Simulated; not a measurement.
A series in space group F-43m

All 4 crystals share space group F-43m (No. 216) and the same kinds of sites, 2 atoms in the primitive cell. They are database entries and needn't be the stable phases. The set is a selection: crystals with unstable modes on a coarse mesh or in a metal were left out. Cells are relaxed by PAW under the functional.

Quantity: harmonic phonons by finite displacements (no LO-TO term; negative means unstable), on a 2×2×2 q mesh. Level: r²SCAN, all-electron LAPW, scalar-relativistic.

```csv
crystal,cell (conventional),k mesh,smearing (eV),highest mode (cm⁻¹),lowest at L (cm⁻¹),lowest at X (cm⁻¹),highest at Γ (cm⁻¹)
GaP,a = 5.451 Å,8×8×8,none,?,?,?,?
InP,a = 5.907 Å,8×8×8,none,330,55.1,69.2,296
HgS,a = 5.928 Å,12×12×12,0.05,283,20.8,17.9,158
GaSb,a = 6.133 Å,6×6×6,none,224,45.6,59.1,224
```

Q: What did the calculation give for GaP?

A: highest mode = 372 cm⁻¹, lowest at L = 84.3 cm⁻¹, lowest at X = 109 cm⁻¹, highest at Γ = 360 cm⁻¹.

Caveats: the gap is closed or tiny at this level, so small that the run used smearing; responses move with mesh and smearing (HgS); no spin-orbit coupling on heavy atoms (HgS); a very soft zone-boundary mode, near an instability or sensitive to the mesh (HgS); this zinc-blende form is metastable at ambient conditions (HgS).

Time and hardware: 4 of the runs behind this (r2SCAN phonon) took 4.1 to 39 min of wall time each, on 1 to 2 threads of various Arm Neoverse and Intel Xeon processors. Launch command of the longest: `dft run input.yaml --threads 1 --pin off --max-ram 3072MiB --backend cpu --events-out ev --progress --plain --runs-dir out`. The hosts were shared with other jobs. The program was a development build.
